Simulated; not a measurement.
# AsS₂: Quadrupolar parameters

The cell is a computed structure from the Materials Project (it need not be an observed phase).

Space group P2_1 (No. 4); a = 7.3376, b = 10.2597, c = 8.0918 Å, β = 106.51°.

```
site  Wyckoff  site symmetry       x       y       z
 As1       2a              1  0.5916  0.4692  0.0308
 As3       2a              1  0.7392  0.4621  0.5627
 As5       2a              1  0.8869  0.6788  0.3426
 As7       2a              1  0.9585  0.1695  0.1242
  S9       2a              1  0.6358  0.9641  0.8211
 S11       2a              1  0.7308  0.1733  0.2745
 S13       2a              1  0.7645  0.1420  0.8466
 S15       2a              1  0.6010  0.9957  0.2489
 S17       2a              1  0.9427  0.4630  0.3897
 S19       2a              1  0.6826  0.6781  0.0687
 S21       2a              1  0.9493  0.4614  0.8357
 S23       2a              1  0.6887  0.6778  0.5191
```

One atom of each set is listed.

Level of theory: DFT, PBE, plane waves and PAW, scalar-relativistic, 420 eV cutoff, Γ-centred 5×4×5 k-points, Fermi–Dirac smearing 0.05 eV.

Conventions: |V_zz| ≥ |V_yy| ≥ |V_xx|, η = (V_xx − V_yy)/V_zz, C_Q = eQV_zz/h.

⁷⁵As: I = 3/2, Q = 311.0 mb; S-33: I = 3/2, Q = -69.40 mb. Quadrupole moments are those of Pyykkö's year-2017 table.

(1) Which values are expected at the nuclei?

## Answers

(1) 

```
site  atoms                                first shell  V_zz (10²¹ V/m²)     η  C_Q (MHz)
 As1      2                         3 S at 2.24–2.32 Å            -16.14  0.29       -121
 As3      2                         3 S at 2.25–2.32 Å            -16.33  0.08       -123
 As5      2                         3 S at 2.26–2.31 Å            -15.59  0.08       -117
 As7      2                         3 S at 2.24–2.33 Å            -16.08  0.32       -121
  S9      2  1 S at 2.04 Å, 1 As at 2.32 Å, angle 108°             -22.8  0.83       38.2
 S11      2  1 S at 2.04 Å, 1 As at 2.33 Å, angle 108°             -22.4  0.85       37.6
 S13      2  1 S at 2.04 Å, 1 As at 2.31 Å, angle 110°             -22.1  0.80       37.0
 S15      2  1 S at 2.04 Å, 1 As at 2.32 Å, angle 110°             -21.5  0.81       36.1
 S17      2             2 As at 2.26–2.32 Å, angle 89°            -17.09  0.44       28.7
 S19      2            2 As at 2.24–2.30 Å, angle 103°            -17.08  0.62       28.7
 S21      2            2 As at 2.24–2.31 Å, angle 103°            -16.88  0.67       28.3
 S23      2             2 As at 2.25–2.31 Å, angle 90°            -17.72  0.46       29.7
```

The structure holds S–S bonds (2.04 Å). At S17, S19, S21 and S23 V_zz stands upright on the plane of its two bonds (within 5°) in each case. At As5 V_zz stands upright on the plane through its three neighbours (within 9°).

The largest force is 0.4 eV/Å, so the atoms aren't at the calculated equilibrium and relaxing them would move these values.

Hardware: 2 threads of Arm Neoverse V1 (aarch64; 28 cores open to the job, memory cap 5.0 GiB, no GPU), a shared host with a load of 1.0 a core. Wall time 5.8 min, CPU time 12 min, peak memory 2.4 GiB.
